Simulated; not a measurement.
# ZnPd, one cell by several methods

```
Zn Pd
1.0
     2.89914    0.00000    0.00000
     0.00000    2.89914    0.00000
     0.00000    0.00000    3.34600
Zn Pd
1 1
Cartesian
  1.4496 1.4496 1.6730
  0.0000 0.0000 0.0000
```

Atoms are numbered in the order listed.

The cell is COD entry 1538775, as deposited and not checked against the literature; nothing was relaxed.

Spin polarisation is left out, and whether a magnetic state lies lower isn't shown here.

All numbers are computed: DFT, r2SCAN, PAW with the program's default frozen-core files, scalar-relativistic; DFT, r2SCAN, all-electron LAPW, scalar-relativistic.

For PAW: a Γ-centred 14×14×12 k mesh, Fermi–Dirac smearing of 0.08 eV, cutoff 500 eV, no spin polarisation; the PAW files were made with PBE, and the program remakes their frozen cores for this functional. LAPW targets a basis error of 1 meV/atom. The runs share mesh, smearing and spin set-up. Plane-wave (PAW) pressures include the program's estimate of the Pulay term.

Stress and pressure are positive in compression.

Levels count from the Fermi level.

```
                      quantity     PAW    LAPW
                pressure (GPa)   -1.57   -1.54
               stress xx (GPa)   -1.77   -1.74
               stress zz (GPa)       ?       ?
highest filled level at Z (eV)  -1.540  -1.537
  lowest empty level at Z (eV)  12.833  12.829
highest filled level at M (eV)  -0.407  -0.408
  lowest empty level at M (eV)   4.834   4.841
highest filled level at Γ (eV)  -1.815  -1.811
  lowest empty level at Γ (eV)   4.016   4.017
```

Question: Fill in "PAW" for the row "stress zz (GPa)".

Answer: -1.18.

Question: Fill in "LAPW" for the row "stress zz (GPa)".

Answer: -1.14.

Of two timed runs behind this (inputs of 2 atoms), the shorter took 13 s of wall time and the longer 38 s, on one thread (processor not recorded). The program was a development build.
